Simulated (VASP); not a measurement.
Wanted: the native input for a VASP 6.6.1 run.

| Property | Result |
| --- | --- |
| Task | relaxation of cell and atoms |
| Functional | PBEsol |
| Potentials or basis | VASP PAW PBE potentials, release 64 (Fe) |
| Cutoff | 600 eV |
| k mesh | 20 × 20 × 20 |
| Occupations | gaussian, width 0.1 eV |
| Spin | no spin polarisation |
| Further INCAR settings | ALGO = Normal; EDIFF = 1e-07; IBRION = 2; EDIFFG = -0.005; NSW = 90; ISIF = 3 |

The structure of Fe lies in POSCAR:

```
Fe
1.0
   -1.4295500000      1.4295500000      1.4295500000
    1.4295500000     -1.4295500000      1.4295500000
    1.4295500000      1.4295500000     -1.4295500000
Fe
1
Direct
    0.0000000000      0.0000000000      0.0000000000
```

The input as run:

INCAR

```
SYSTEM = Fe
ALGO     = Normal         ! electronic algorithm
EDIFF    = 1E-7           ! SCF threshold, eV
EDIFFG   = -0.005         ! ionic threshold
ENCUT    = 600            ! plane-wave cutoff, eV
GGA      = PS             ! functional
IBRION   = 2              ! ionic algorithm
ISIF     = 3              ! what is computed and relaxed
ISMEAR   = 0              ! smearing method
LASPH    = .True.         ! aspherical terms in the spheres
LCHARG   = .False.        ! write CHGCAR
LREAL    = .False.        ! projectors in reciprocal space
LWAVE    = .False.        ! write WAVECAR
NELM     = 100            ! most SCF steps
NSW      = 90             ! ionic steps
PREC     = Accurate       ! precision mode
SIGMA    = 0.1            ! smearing width, eV
```

KPOINTS

```
k-points
0
Gamma
  20 20 20
  0 0 0
```

Potentials or basis: VASP PAW PBE potentials, release 64 (Fe).

Launch:

```sh
$ cat potpaw_PBE.64/Fe/POTCAR > POTCAR
$ mpirun -np 1 vasp_std > vasp.out
```

Results of the run:

* Relaxed volume: 10.08 Å³/atom
* Relaxed cell: a = 2.357 Å, b = 2.357 Å, c = 2.357 Å, α = 109.47°, β = 109.47°, γ = 109.47°
* Space group after relaxing (to 0.05 Å): Im-3m (No. 229)
* Energy gained by relaxing: 182.1 meV/atom
* Ionic steps: 7
* Pressure after relaxing: 0.0 GPa
* Band gap on the k mesh: none (metal or under the smearing width)

Caveat: the PAW data sets were made with another functional, which shifts forces and pressure a little; the volume moved by -14 % from the deposited cell, more than functionals usually miss; the run has no spin polarisation.

Run time: 65 s on 1 thread of Intel(R) Xeon(R) Platinum 8488C (Sapphire Rapids), on a shared host, peak memory 0.15 GiB.
